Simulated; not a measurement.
## Cu: clamped-ion strain scan

These are results of DFT PBE, scalar-relativistic, plane waves, PAW, not measurements. Settings: plane waves to 420 eV, k-mesh 28×28×28 (Γ-centred), Gaussian smearing 0.15 eV. No spin polarisation. Energies are free energies at this smearing, counted from the undisturbed cell; pressure is positive in compression.

Reference structure (relaxed at this level):

```
Cu
1.0
     0.00000    1.81487    1.81487
     1.81487    0.00000    1.81487
     1.81487    1.81487    0.00000
Cu
1
Direct
  0.00000 0.00000 0.00000
```

The cell is strained by ε times the Voigt pattern (0, 1, 0, 0, 0, 0) (xx, yy, zz, yz, xz, xy; engineering shear) with fractional coordinates fixed. The cell is metallic on the mesh throughout.

| ε | ΔE (meV/atom) |
| --- | --- |
| -0.0200 | 2.7 |
| -0.0150 | 1.5 |
| -0.0100 | 0.7 |
| 0.0000 | 0.0 |
| 0.0050 | 0.2 |
| 0.0100 | 0.7 |
| 0.0150 | 1.5 |
| 0.0200 | 2.6 |

(1) Predict the stress summed along the pattern (GPa, tension positive) at each point.

## Answers

(1)
| ε | stress summed along the pattern (GPa, tension positive) |
| --- | --- |
| -0.0200 | -3.76 |
| -0.0150 | -2.79 |
| -0.0100 | -1.83 |
| 0.0000 | 0.03 |
| 0.0050 | 0.92 |
| 0.0100 | 1.79 |
| 0.0150 | 2.64 |
| 0.0200 | 3.47 |

Cost: 8 runs of about 5.4 core-minutes in all, on Intel Xeon Processor @ 2.50GHz (Skylake/Cascade Lake) (shared hosts).